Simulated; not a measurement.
ZrS2 with Si replacing Zr — gradients around a point defect

Defect: Si replacing Zr, neutral cell, 54 atoms; a supercell of ZrS2 (CdI2 type, P-3m1) built from a Materials Project structure (computed, not necessarily an observed phase), with all atoms left at the host's positions.

Space group P-3m1 (No. 164); a = 11.0741, c = 12.0822 Å, γ = 120.00°.

| site | Wyckoff | site symmetry | x | y | z |
| --- | --- | --- | --- | --- | --- |
| Si | 1a | -3m. | 0.0000 | 0.0000 | 0.0000 |
| Zr2 | 1b | -3m. | 0.0000 | 0.0000 | 0.5000 |
| Zr3 | 6g | .2. | 0.0000 | 0.3333 | 0.0000 |
| Zr4 | 6h | .2. | 0.0000 | 0.3333 | 0.5000 |
| Zr11 | 2d | 3m. | 0.3333 | 0.6667 | 0.0000 |
| Zr12 | 2d | 3m. | 0.3333 | 0.6667 | 0.5000 |
| S19 | 6i | .m. | 0.2222 | 0.1111 | 0.3810 |
| S20 | 6i | .m. | 0.2222 | 0.1111 | 0.8810 |
| S21 | 6i | .m. | 0.2222 | 0.4444 | 0.3810 |
| S22 | 6i | .m. | 0.2222 | 0.4444 | 0.8810 |
| S25 | 6i | .m. | 0.5556 | 0.1111 | 0.3810 |
| S26 | 6i | .m. | 0.5556 | 0.1111 | 0.8810 |

One atom of each set is listed.

The numbers come from a DFT calculation (PBE, plane waves and PAW, scalar-relativistic, 420 eV cutoff, Γ-centred 2×2×2 k-points, Fermi–Dirac smearing 0.01 eV).

C_Q = eQV_zz/h, which is 24.18 MHz for Q = 1 b and V_zz = 10²¹ V/m²; η = (V_xx − V_yy)/V_zz.

Moments used: Q(33S) = -69.40 mb; Q(91Zr) = -176.0 mb. A dash for C_Q marks nuclei without such a moment.

The last gradient column comes from a run on the pure host: its own cell of 3 atoms at the same lattice, PBE, 10×10×6 k-points, atoms as given. Small differences can come from the two k-meshes.

Task: List the sites by distance from the defect with their parameters.

Result: The run is not spin-polarised.

| site | atoms alike | distance (Å) | V_zz (10²¹ V/m²) | η | C_Q (MHz) | V_zz (η) in the pure host |
| --- | --- | --- | --- | --- | --- | --- |
| Si | 1 | 0.00 | -1.05 | 0.00 | – | Zr -0.51 (0.00) |
| S20 | 6 | 2.57 | 10.68 | 0.06 | -17.9 | -0.27 (0.00) |
| Zr3 | 6 | 3.69 | -0.37 | 0.87 | 1.57 | -0.51 (0.00) |
| S22 | 6 | 4.50 | -0.18 | 0.06 | 0.294 | -0.27 (0.00) |
| S19 | 6 | 5.07 | -0.15 | 0.06 | 0.257 | -0.27 (0.00) |
| S26 | 6 | 5.82 | -0.27 | 0.26 | 0.459 | -0.27 (0.00) |
| S25 | 6 | 7.28 | -0.14 | 0.20 | 0.241 | -0.27 (0.00) |
| Zr12 | 2 | 8.80 | -0.40 | 0.00 | 1.71 | -0.51 (0.00) |

The nearest sites are listed, then the nearest (where missing) and the farthest of each element: 8 of 12 sites, with |V_zz| up to 0.41 on the others.

Against the pure host, among the host's own atoms, the gradient tensor moves most on S20 at 2.57 Å, by 10.63 along its most changed direction (V_zz from -0.27 to 10.68, now along another axis); on Zr12, the farthest listed (8.80 Å), it moves by 0.11. On S20, S22 and S26 the largest value lies along another axis than in the host, so the two V_zz can't be compared directly.

The impurity has 6 S at 2.57 Å, 6 Zr at 3.69 Å.

The defect repeats with the cell of 54 atoms, so it feels its images. S26, S25 and Zr12 lie about as near to a second image as to the first, so V_zz and η there (zeros too) aren't those beside a lone defect. The gap on the mesh is only 0.17 eV, so the electronic state itself may be unsound. Without spin–orbit coupling (the program notes it for Zr) the gradients can shift by some per cent, and by up to a factor of two as the program warns. With a gap of 0.2 eV on this mesh, small gradients can still move by 0.1 × 10²¹ V/m² or more as the k-mesh gets denser. The neighbours have not yet relaxed around the defect (largest force 1.2 eV/Å), and relaxing can change the values around it severalfold. Where η is near 1 the sign of V_zz means little.

Run times: of two timed runs behind this (inputs of 3 to 54 atoms), the shorter took 7.3 s of wall time and the longer 47 s, on 1 to 4 threads of Arm Neoverse V2. Launch command of the longer: `dft run input.yaml --threads 4 --pin off --max-ram 8192MiB --backend cpu --events-out ev --progress --plain --runs-dir out`. The machines were shared with other jobs. The program was a development build.
